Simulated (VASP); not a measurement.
A run of VASP 6.6.1:

File INCAR:

```
ALGO     = Normal         # electronic algorithm
EDIFF    = 1E-7           # SCF threshold, eV
EDIFFG   = -0.005         # ionic threshold
ENCUT    = 600            # plane-wave cutoff, eV
GGA      = PE             # functional
IBRION   = 2              # ionic algorithm
ISIF     = 3              # what is computed and relaxed
ISMEAR   = -1             # smearing method
LASPH    = True           # aspherical terms in the spheres
LCHARG   = False          # write CHGCAR
LREAL    = False          # projectors in reciprocal space
LWAVE    = False          # write WAVECAR
NELM     = 100            # most SCF steps
NSW      = 60             # ionic steps
PREC     = Accurate       # precision mode
PSTRESS  = 200          
SIGMA    = 0.05           # smearing width, eV
```

Contents of KPOINTS:

```
k-points
0
Gamma
  10 10 10
```

Contents of POSCAR:

```
YC2
1.0
   -1.8385500000      1.8385500000      3.0941000000
    1.8385500000     -1.8385500000      3.0941000000
    1.8385500000      1.8385500000     -3.0941000000
Y C
1 2
Direct
    0.0000000000      0.0000000000      0.0000000000
    0.6049000000      0.6049000000      0.0000000000
    0.3951000000      0.3951000000      0.0000000000
```

Potentials or basis: VASP PAW PBE potentials, release 64 (Y_sv, C).

Command:

```bash
$ cat potpaw_PBE.64/Y_sv/POTCAR potpaw_PBE.64/C/POTCAR > POTCAR
$ mpirun -np 1 vasp_std > vasp.out
```

Hardware: 1 thread of AMD EPYC 7R13 Processor (Zen 3), with other jobs on the host.

Problem. Estimate the wall time of this run.

Solution. It took 12 min on 1 thread of AMD EPYC 7R13 Processor (Zen 3) (shared host), peak memory 0.23 GiB. Counts: scf iterations 113, k points 102, ion steps 13.
